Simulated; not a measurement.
KNi2S2:

```
CELL_PARAMETERS angstrom
-1.89550 1.89550 6.41450
1.89550 -1.89550 6.41450
1.89550 1.89550 -6.41450
ATOMIC_POSITIONS crystal
Ni 0.25000 0.75000 0.50000
Ni 0.75000 0.25000 0.50000
K 0.00000 0.00000 0.00000
S 0.64000 0.64000 0.00000
S 0.36000 0.36000 0.00000
```

* Program: an electronic-structure code
* Task: relaxation of cell and atoms
* Functional: PBE
* Potentials or basis: built-in PAW
* Cutoff: 420 eV (not typed: the program's choice for these potentials)
* k mesh: 10 × 10 × 10
* Occupations: fermi-dirac, width 0.05 eV
* Spin: collinear spin, ferromagnetic start
* Starting moments: [1.0, 1.0, 0.0, 0.0, 0.0] μB

At the start: volume 18.44 Å³/atom.

Q: Where does the relaxation end?

A: It ends after 8 steps and the volume is 18.41 Å³/atom (-0.1 %); space group I4/mmm (No. 139, to 0.05 Å); moment 0.83 μB per cell.

The path:
```
step  energy change (eV)  largest force (eV/Å)  volume (Å³)
   1              0.0000                1.2208        92.19
   2             -0.1414                0.5350        94.30
   3             -0.1831                0.0387        92.49
   4             -0.1872                0.0790        92.24
   5             -0.2088                0.0156        91.54
   6             -0.2091                0.0211        92.13
   7             -0.2093                0.0040        92.06
   8             -0.2093                0.0039        92.06
```

Final structure:
```
Ni K S
1.0
    -1.91071    1.91071    6.30421
     1.91071   -1.91071    6.30421
     1.91071    1.91071   -6.30421
Ni K S
2 1 2
Cartesian
  1.9107 0.0000 3.1521
  0.0000 1.9107 3.1521
  0.0000 0.0000 0.0000
  0.0000 0.0000 8.2486
  0.0000 0.0000 4.3598
```

Caveat: the plane-wave basis is chosen anew once the cell has moved, so the energies of steps on either side of that aren't comparable.

Run time: the PBE cell relaxation behind this (5 atoms in its input) took 3.5 min of wall time on 2 threads of Intel Xeon Platinum 8259CL (Skylake/Cascade Lake), with a peak memory of 0.81 GiB. Command: `dft run input.yaml --threads 2 --pin off --max-ram 5632MiB --backend cpu --events-out ev --progress --plain --runs-dir out`. The host was shared, so the time is rough. The program was a development build.
